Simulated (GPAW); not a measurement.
BN:

```
CELL_PARAMETERS angstrom
2.55394 0.00000 0.00000
-1.27697 2.21178 0.00000
0.00000 0.00000 4.22685
ATOMIC_POSITIONS crystal
N 0.33333 0.66667 0.12528
N 0.66667 0.33333 0.62528
B 0.33333 0.66667 0.49972
B 0.66667 0.33333 0.99972
```

Measurements of this composition are mostly on another form, of space group No. 194.

| Quantity | Value |
| --- | --- |
| Program | GPAW 26.7.0 |
| Task | relaxation of cell and atoms |
| Functional | PBEsol |
| Dispersion | D4 |
| Potentials or basis | PAW data sets generated in the run's folder for this functional |
| Cutoff | 800 eV |
| Basis | pw |
| k mesh | 9 × 9 × 5 |
| Occupations | fermi-dirac, width 0.05 eV |
| Spin | no spin polarisation |

At the start: pressure -10.3 GPa; volume 5.97 Å³/atom.

Task: Where does the relaxation end?

Result: Over 4 steps the energy falls by 3.9 meV/atom and the volume is 5.81 Å³/atom (-2.7 %); space group P6_3mc (No. 186, to 0.05 Å).

The path:
```csv
step,energy change (eV),largest force (eV/Å),pressure (GPa),volume (Å³)
1,0.0000,0.0117,-10.28,23.88
2,-0.0050,0.0009,-8.79,23.78
3,-0.0154,0.0214,0.19,23.23
4,-0.0155,0.0068,0.00,23.24
```

Final structure:
```
N B
1.0
     2.53137    0.00000    0.00000
    -1.26568    2.19223    0.00000
     0.00000    0.00000    4.18740
N B
2 2
Direct
  0.33333 0.66667 0.12529
  0.66667 0.33333 0.62529
  0.33333 0.66667 0.49972
  0.66667 0.33333 0.99972
```

Caveat: the real-space grid changes only in steps as the cell moves.

Timing: the PBEsol+D4 cell relaxation behind this (4 atoms in its input) needed 6.9 min on one thread of Intel Xeon at 2.5 GHz (Skylake/Cascade Lake). The host was shared with other jobs, which can slow a run.
